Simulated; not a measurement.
Crystal: EuNbNO2.

```
Eu Nb O N
1.0
     4.05428    0.00000    0.00000
     0.00000    4.05428    0.00000
     0.00000    0.00000    4.10514
Eu Nb O N
1 1 2 1
Cartesian
  0.0000 0.0000 0.0000
  2.0271 2.0271 2.0526
  0.0000 2.0271 2.0526
  2.0271 0.0000 2.0526
  2.0271 2.0271 0.0000
```

The cell comes from a database or a generator and needn't be the stable form of this composition.

* Program: an electronic-structure code
* Task: single point
* Functional: PBE
* Potentials or basis: built-in PAW
* Cutoff: 420 eV (not typed: the program's choice for these potentials)
* k mesh: 7 × 7 × 7
* Occupations: fermi-dirac, width 0.05 eV
* Spin: collinear spin, ferromagnetic start
* Starting moments: [7.0, 0.0, 0.0, 0.0, 0.0] μB

On this cell: pressure -2.6 GPa; largest force under 0.003 eV/Å; net moment 6.80 μB per cell; site moments Eu +6.65; Nb +0.02; O -0.01; N -0.03 μB; band gap on the k mesh none (metal or under the smearing width).

The same run follows on a disturbed copy (atoms moved at random, drawn with an rms of 0.05 Å):

```xyz
5
Lattice="4.0543 0.0000 0.0000 0.0000 4.0543 0.0000 0.0000 0.0000 4.1051" Properties=species:S:1:pos:R:3 pbc="T T T"
Eu   -0.0021    0.0047   -0.0053
Nb    2.0618    2.0266    1.9856
O     0.0060    2.0280    2.0259
O     2.0523    0.0187    2.0514
N     2.0267    2.0415    0.0495
```

Problem. What does the disturbed cell give?

Solution. The energy (extrapolated to zero smearing) moves by +2.7 meV/atom; pressure -1.2 GPa; largest force 0.526 eV/Å; net moment 6.81 μB per cell; site moments Eu +6.66; Nb +0.02; O -0.01; N -0.03 μB; band gap on the k mesh none (metal or under the smearing width).

Forces on the atoms (eV/Å):
```
Eu   0.060 -0.010 -0.078
Nb  -0.200  0.089 -0.118
O    0.193  0.044  0.395
O    0.014 -0.208  0.316
N   -0.066  0.085 -0.515
```

Stress tensor (GPa, compression positive):
```
-2.20  0.00  0.09
 0.00 -2.44 -0.09
 0.09 -0.09  0.95
```

Caveats: spin-orbit coupling is left out, which moves the levels of the heavy elements; a cell with one magnetic atom can't hold antiferromagnetic order, which such compounds often take; without U or exact exchange the f levels are misplaced, which can close gaps and shift moments and volumes.

Time and hardware: of two timed runs behind this (PBE single point; inputs of 5 atoms), the shorter took 10 s of wall time and the longer 93 s, on 2 threads of Arm Neoverse V1. Launch command: `dft run input.yaml --threads 2 --pin off --max-ram 5120MiB --backend cpu --events-out ev --progress --plain --runs-dir out`. The hosts were shared, and the program was a development build.
